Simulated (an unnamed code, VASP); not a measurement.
# Nb (monovacancy in Nb): VASP beside the unnamed code, part 3 of 3

One calculation is typed for both programs; each brings its own data sets. How far apart do they land? The unnamed-code run is a path of several images between two structures; VASP solves one of them, and the two are compared there.

VASP 6.6.1 and the unnamed code.

So far. Step 6 (VASP: single point, PBE, pair 2): The run ends at a pressure of -2.08 GPa, with forces up to 0.45 eV/Å.

### 9. VASP: single point, PBE, pair 3

Level of this step: PBE; plane waves and PAW (Nb_sv) (VASP).

The same cell, functional, mesh and smearing now go to VASP, with its own data sets.

Contents of INCAR:

```
SYSTEM = Nb
PREC = Accurate
ENCUT = 400
EDIFF = 1E-06
NELM = 120
ISMEAR = 1
SIGMA = 0.1
LREAL = Auto
ALGO = Normal
GGA = PE
NBANDS = 400
LASPH = .TRUE.
LORBIT = 11
LWAVE = .FALSE.
LCHARG = .FALSE.
ISIF = 2
GGA_COMPAT = .FALSE.
KPAR = 8
```

Contents of POSCAR:

```
Nb
1.0
    9.9251526210      0.0000000000      0.0000000000
    0.0000000000      9.9251526210      0.0000000000
    0.0000000000      0.0000000000      9.9251526210
Nb
53
Direct
    0.0050902996      0.0049895454      0.0051837994
    0.1851480849      0.1850521670      0.1848992222
    0.0060075650      0.0059462058      0.3377613552
    0.1733708353      0.1733411128      0.5050000933
    0.9978829545      0.9978615946      0.6702943777
    0.1671671019      0.1671331478      0.8434584655
    0.0060552217      0.3378773232      0.0060049454
    0.1734264515      0.5051110236      0.1732581922
    0.9998613623      0.3376637245      0.3374189927
    0.1591777034      0.5019913739      0.5017193377
    0.9987474248      0.3294426922      0.6720543507
    0.1612855803      0.5040427277      0.8346425810
    0.9979535831      0.6702009787      0.9980766039
    0.1672083104      0.8433997259      0.1671540039
    0.9986998689      0.6720594891      0.3293262204
    0.1612471930      0.8345765870      0.5038865588
    0.9897999553      0.6662022492      0.6662721726
    0.1630644950      0.8353708317      0.8354810567
    0.3379043253      0.0059638378      0.0059772381
    0.5051697633      0.1733849408      0.1732363285
    0.3376810542      0.9997979880      0.3374154663
    0.5019225588      0.1592627399      0.5016831670
    0.3293901993      0.9987429916      0.6720464918
    0.5039995042      0.1612901142      0.8346018763
    0.3375949094      0.3375979320      0.9997201051
    0.5018263386      0.5018600912      0.1592913540
    0.4166747009      0.4167144988      0.4165705212
    0.3315270934      0.3316285528      0.6739618276
    0.4957068357      0.4958205871      0.8336153927
    0.3293848593      0.6720998915      0.9988147286
    0.5039750209      0.8345225828      0.1612429613
    0.3315243730      0.6741194071      0.3314200925
    0.4957704116      0.8335229004      0.4957655754
    0.3281805454      0.6600316640      0.6600160471
    0.4954566633      0.8273168498      0.8274613312
    0.6702436984      0.9978804356      0.9980163529
    0.8434926212      0.1671395961      0.1671074555
    0.6720574740      0.9986635974      0.3292953897
    0.8345836398      0.1612626084      0.5038768864
    0.6661740381      0.9898111390      0.6662714673
    0.8354179846      0.1630514977      0.8354780341
    0.6720965666      0.3294228436      0.9987810767
    0.8345717508      0.5039886227      0.1612647242
    0.6741692804      0.3315606445      0.3313600431
    0.8334629517      0.4958375138      0.4957423012
    0.6599698010      0.3282531891      0.6600316640
    0.8273044570      0.4955154029      0.8274625402
    0.6660883971      0.6661017974      0.9900370298
    0.8353023189      0.8352448891      0.1631557782
    0.6599237563      0.6599902541      0.3283188808
    0.8272319141      0.8272489415      0.4955306168
    0.6481915438      0.6482940108      0.6484299281
    0.8281677183      0.8281263084      0.8284402582
```

Contents of KPOINTS:

```
Automatic mesh
0
Gamma
3 3 3
0 0 0
```

The projector-augmented-wave data sets are Nb_sv (PBE family, release 64).

Run with:

```console
> mpirun -np 8 vasp_std
```

Output:

```text
[... set-up lines as in an earlier step ...]
 entering main loop
       N       E                     dE             d eps       ncg     rms          rms(c)
DAV:   1     0.860777064471E+04    0.86078E+04   -0.33456E+05 11200   0.152E+03
DAV:   2     0.319212511440E+03   -0.82886E+04   -0.81076E+04 12240   0.672E+02
DAV:   3    -0.471944563828E+03   -0.79116E+03   -0.76044E+03 17920   0.135E+02
DAV:   4    -0.555392490764E+03   -0.83448E+02   -0.79467E+02 19272   0.411E+01
[...]
DAV:  22    -0.538250360645E+03    0.23846E-05   -0.13801E-06  7288   0.437E-03    0.438E-03
DAV:  23    -0.538250359132E+03    0.15123E-05   -0.10218E-06  7032   0.240E-03    0.264E-03
DAV:  24    -0.538250358164E+03    0.96874E-06   -0.67520E-07  6944   0.230E-03
   1 F= -.53825036E+03 E0= -.53825281E+03  d E =0.735433E-02
```

Parts of OUTCAR (step 9):

```text
  Total      -13.1975071    -13.1791534    -13.1543544     -3.0592163     -3.0589304     -3.0583088
  in kB      -21.6267324    -21.5966562    -21.5560181     -5.0131326     -5.0126641     -5.0116454
  external PRESSURE =     -21.5931356 kB  Pullay stress =       0.0000000 kB

 POSITION                                       TOTAL-FORCE (eV/Angst)
 -----------------------------------------------------------------------------------
      0.05052      0.04952      0.05145        -0.004421     -0.000562     -0.010803
      1.83762      1.83667      1.83515        -0.003777     -0.002973      0.000567
      0.05963      0.05902      3.35233         0.005913      0.009706      0.006802
      1.72073      1.72044      5.01220        -0.001378      0.001912     -0.007954
      9.90414      9.90393      6.65277         0.007185      0.011055     -0.006825
      1.65916      1.65882      8.37145         0.006043      0.008158     -0.013974
      0.06010      3.35348      0.05960         0.004468     -0.006512     -0.000571
      1.72128      5.01330      1.71961        -0.004528     -0.012608      0.002505
      9.92378      3.35136      3.34893         0.004383     -0.010345      0.009154
      1.57986      4.98234      4.97964         0.008065     -0.010245      0.004245
      9.91272      3.26977      6.67024         0.006233     -0.003631     -0.014347
      1.60078      5.00270      8.28396         0.007264     -0.009114     -0.013663
      9.90484      6.65185      9.90606         0.002818     -0.001798     -0.001768
      1.65957      8.37087      1.65903         0.001730     -0.002572      0.007660
[...]
-----------------------------------------------------------------------------------
    total drift:                                0.006417      0.007104      0.008319

  FREE ENERGIE OF THE ION-ELECTRON SYSTEM (eV)
  ---------------------------------------------------
  free  energy   TOTEN  =      -538.2503581636 eV

  energy  without entropy=     -538.2577124943  energy(sigma->0) =     -538.25280961

[... 2 parts as in an earlier step ...]

[... 1 further part left out ...]
[key lines of the parts left out:]
E-fermi :  10.8876
```

The run ends at a pressure of -2.16 GPa, with forces up to 0.019 eV/Å.

### 10. Side by side

The largest component of a force difference here is 7 meV/Å.

### 11. What came out

```json
{"r.m.s. force difference (single point, PBE, pair 1)": "1.6 meV/Å", "r.m.s. force difference (single point, PBE, pair 2)": "2.5 meV/Å", "r.m.s. force difference (single point, PBE, pair 3)": "2.6 meV/Å"}
```

**Reading.** The r.m.s. force difference is 2.6 meV/Å (single point, PBE, pair 3), within the 12 meV/Å picked in this series as the mark of a large difference. 2 further pairs of this series are not shown here. How closely two codes agree says nothing of how well the functional describes the real material.

[Lines on the potential files, build, host, timing and source positions are cut from VASP's logs without a mark.]

[Logs are printed without paths, hosts, clocks, repeated set-up lines and the standing remarks that a program may print on its own settings, such as how far it seeks lower states.]

[Hosts, paths, dates, database ids (printed as entryN), source tags and the programs' standing remarks are cut or masked in the printed files.]

[VASP runs that did not converge can be left out without a line of their own.]
